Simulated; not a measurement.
The system is EuN.

```
Eu N
1.0
     0.00000    2.50700    2.50700
     2.50700    0.00000    2.50700
     2.50700    2.50700    0.00000
Eu N
1 1
Direct
  0.00000 0.00000 0.00000
  0.50000 0.50000 0.50000
```

Base run:

- Program: an electronic-structure code
- Functional: PBE
- Potentials or basis: built-in PAW
- Cutoff: 420 eV (not typed: the program's choice for these potentials)
- k mesh: 9 × 9 × 9
- Occupations: fermi-dirac, width 0.05 eV
- Spin: collinear spin, ferromagnetic start
- Starting moments: [7.0, 0.0] μB

Its results: band gap on the k mesh none (metal or under the smearing width); pressure 2.0 GPa.

Q: The run is repeated on the same cell with these changes: spin from collinear spin, ferromagnetic start to no spin polarisation. What comes out?

A: Band gap on the k mesh none (metal or under the smearing width); pressure -9.0 GPa.

Caveats: without U or exact exchange the f levels are misplaced, which can close gaps and shift moments and volumes; spin-orbit coupling is left out, which moves the levels of the heavy elements (some runs); a cell with one magnetic atom can't hold antiferromagnetic order, which such compounds often take (some runs).

Of two timed runs behind this (PBE single point; inputs of 2 atoms), the shorter took 0.97 s of wall time and the longer 4.1 s, on 2 threads of Arm Neoverse V1. Launch command: `dft run input.yaml --threads 2 --pin off --max-ram 5632MiB --backend cpu --events-out ev --progress --plain --runs-dir out`. The hosts were shared, and the program was a development build.
